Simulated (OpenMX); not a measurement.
**MnRh in OpenMX: convergence with VNA**

Input of the first run (VNA 1 3); the others differ in this setting and in those tied to it:

The input MnRh.dat:

```
System.CurrrentDirectory             ./
System.Name                          MnRh
DATA.PATH                            ./DFT_DATA13
level.of.stdout                      1
level.of.fileout                     0
Species.Number                       2
<Definition.of.Atomic.Species
  Rh  Rh7.0-s3p2d1           Rh_CA13
  Mn  Mn6.0-s2p2d1           Mn_CA13
Definition.of.Atomic.Species>

Atoms.Number                         2
Atoms.SpeciesAndCoordinates.Unit     AU
<Atoms.SpeciesAndCoordinates
    1  Rh    2.8763759978    2.8622540366    2.8935639488   7.800  7.200
    2  Mn    0.0143060356   -0.0059594101   -0.0045788518   9.500  5.500
Atoms.SpeciesAndCoordinates>

Atoms.UnitVectors.Unit               AU
<Atoms.UnitVectors
     5.7523263234    0.0000000000    0.0000000000
     0.0000000000    5.7523263234    0.0000000000
     0.0000000000    0.0000000000    5.7523263234
Atoms.UnitVectors>

scf.XcType                           LSDA-CA
scf.SpinPolarization                 on
scf.ElectronicTemperature            580.226
scf.energycutoff                     400.0
scf.maxIter                          160
scf.EigenvalueSolver                 band
scf.Kgrid                            7 7 7
scf.Mixing.Type                      rmm-diisk
scf.Init.Mixing.Weight               0.01
scf.Min.Mixing.Weight                0.001
scf.Max.Mixing.Weight                0.2
scf.Mixing.History                   40
scf.Mixing.StartPulay                15
scf.criterion                        1.0e-8
scf.stress.tensor                    on
MD.Type                              nomd
scf.BufferL.VNA                      1
scf.RadialF.VNA                      3
```

Potentials or basis: OpenMX 2013 LDA set, Rh7.0-s3p2d1, Mn6.0-s2p2d1, grid cutoff 400 Ry.

Launch:

```sh
$ openmx MnRh.dat -nt 1 > MnRh.std
```

The cell isn't the ideal one: atoms moved at random, drawn with an rms of 0.02 Å.

Hardware: 1 thread of Arm Neoverse V1, with other jobs on the host.

**Question.** The values tried are 1 3, 2 4, 3 6, 4 8, 5 10, 6 12, 6 16, loosest first. From which on does the largest site moment stay within 0.02 μB of the tightest run that finished?

**Answer.** From 3 6 on.

```csv
VNA,"energy less the tightest run, at zero smearing (meV/atom)",pressure (GPa),largest force (eV/Å),largest site moment (μB),SCF cycles,CPU time (s),peak memory (GiB)
1 3,-2056.60,-93.66,0.036,3.80,28,92,0.53
2 4,-182.12,105.34,0.065,3.77,26,87,0.53
3 6,20.19,-9.61,0.082,3.75,29,95,0.54
4 8,-2.52,-10.78,0.084,3.74,28,93,0.57
5 10,-4.07,-10.69,0.084,3.74,29,98,0.57
6 12,4.24,-10.17,0.080,3.75,29,100,0.61
6 16,0.00,-10.16,0.080,3.75,29,110,0.66
```

Against the tightest run, the pressure stays within 0.1 GPa from 6 12 on; the largest force stays within 0.005 eV/Å from 3 6 on. Not settled before the last step: the energy (to 1 meV/atom). The tightest run that finished is the yardstick and may itself not be fully converged.

Caveat, for the tightest run too: the transition metal has a single d function, too few for pressures, volumes and moments; the basis of atomic orbitals isn't converged, which shifts pressures, moduli and gaps.
